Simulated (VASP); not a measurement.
Crystal: TiW.

```
Ti W
1.0
     1.59373   -2.25463    0.00000
     1.59373    2.25463    0.00000
     0.00000    0.00000    4.46812
Ti W
1 1
Direct
  0.00000 0.00000 0.00000
  0.50000 0.50000 0.50000
```

The cell comes from a database or a generator and needn't be the stable form of this composition.

Program: VASP 6.6.1. Alike in all runs: task single point; potentials or basis VASP PAW PBE potentials, release 64 (Ti_sv, W_sv); no spin polarisation; cell as given; cutoff (eV) 520; smearing gaussian 0.1 eV; the mesh is coarse, so values aren't converged.

Task: Order these runs on this cell by their pressure, lowest first.
A. level PBE; k mesh 6 × 6 × 4
B. level PBEsol; k mesh 6 × 6 × 4
C. level PBE; k mesh 3 × 1 × 2, shifted

Result: C (-13.1 GPa), B (-4.8 GPa), A (2.0 GPa).

Caveats: all runs use coarse meshes; the PAW data sets were made with another functional, which shifts forces and pressure a little (some runs).

Wall-clock times with 2 atoms in the input: PBE single point (2 runs), 3.3 to 13 s each; PBEsol single point, 28 s. They ran on one MPI rank of AMD EPYC 9R45 (Zen 5). Launch command: `mpirun -np 1 vasp_std > vasp.out`. Each time covers all that its run computed. The hosts were shared with other jobs.
